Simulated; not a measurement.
CsH:

```
Cs H
1.0
     3.81841    0.00000    0.00000
     0.00000    3.81841    0.00000
     0.00000    0.00000    3.81841
Cs H
1 1
Direct
  0.00000 0.00000 0.00000
  0.50000 0.50000 0.50000
```

The cell comes from a database or a generator and needn't be the stable form of this composition.

Base run:

- Program: an electronic-structure code
- Functional: LDA
- Potentials or basis: all-electron LAPW, scalar-relativistic
- Cutoff: 99 eV
- Density cutoff: 398 eV
- Basis error allowed: 0.001 eV/atom
- k mesh: 5 × 5 × 5
- Occupations: fermi-dirac, width 0.05 eV
- Spin: no spin polarisation

Its results: pressure -1.9 GPa.

Q: After a change of settings the same cell gave: pressure -0.9 GPa. Which change was it?
A. potentials or basis from all-electron LAPW, scalar-relativistic to all-electron LAPW, relativistic spinors; spin from no spin polarisation to spin-orbit coupling, no magnetisation
B. functional from LDA to PBEsol; k mesh from 5 × 5 × 5 to 7 × 7 × 7
C. k mesh from 5 × 5 × 5 to 7 × 7 × 7

A: B.

Not every run made on this cell is shown here.

Cost: 4 timed runs behind this (inputs of 2 atoms) needed 2.7 to 20 s of wall time each, on one thread of Arm Neoverse V1 or Arm Neoverse V2. The hosts were shared with other jobs. The program was a development build.
